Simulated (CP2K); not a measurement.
## MgSe under changes of volume

One of the cells (26.170 Å³/atom); the others are scaled copies at fixed shape and fractional positions:

```
Se Mg
1.0
     4.19870    0.00000    0.00000
     2.09935    3.63618    0.00000
     2.09935    1.21206    3.42822
Se Mg
1 1
Direct
  0.75000 0.75000 0.75000
  0.00000 0.00000 0.00000
```

The cell comes from a database or a generator and needn't be the stable form of this composition.

| Property | Result |
| --- | --- |
| Program | CP2K 2026.2 |
| Functional | PBEsol |
| Potentials or basis | POTENTIAL_UZH Se GTH-PBE-q6, Mg GTH-PBE-q10; TZVP-MOLOPT-PBE-GTH basis |
| Density cutoff | 19048 eV |
| k mesh | 8 × 8 × 8 |
| Occupations | fermi-dirac, width 0.0259 eV |
| Spin | no spin polarisation |

```tsv
volume (Å³/atom)	energy over the lowest point (meV/atom)	pressure (GPa)	gap on the mesh (eV)
24.600	35.82	5.1	2.59
25.123	21.27	3.8	2.50
25.646	10.78	2.6	2.41
26.170	3.96	1.6	2.33
26.693	?	?	?
27.216	0.00	-0.3	2.17
27.740	2.95	-1.1	2.09
```

Problem. What does the run at 26.693 Å³/atom give?

Solution. Energy over the lowest point 0.48 meV/atom; pressure 0.6 GPa; gap on the mesh 2.25 eV.

Worked out: A Birch-Murnaghan fit of order 3 (a polynomial in V^(-2/3)) to the other rows has its minimum at 27.00 Å³/atom with B0 = V·E''(V) = 49 GPa (rough, since the energies scatter). It gives 0.36 meV/atom at 26.693 Å³/atom, against the run's 0.48, and -dE/dV = 0.6 GPa, against 0.6. A straight line through the other rows of the gap, of slope -4.14 eV per unit of ln V (its deformation potential), gives 2.25 eV, against the run's 2.25.

Energies are extrapolated to zero smearing.

Caveats: the potentials were made for another functional, which shifts forces and pressure; the basis of atomic orbitals isn't converged, which shifts pressures, moduli and gaps.

Spin-orbit coupling on Se is left out.

Cost: 7 timed runs behind this (PBEsol single point; inputs of 2 atoms) took 13 to 18 s of wall time each (median 13 s), on one thread of AMD EPYC 9R45 (Zen 5). Launch command: `OMP_NUM_THREADS=1 cp2k.psmp -i mgse_eos.inp -o mgse_eos.out`. The hosts were shared, so the times are rough.
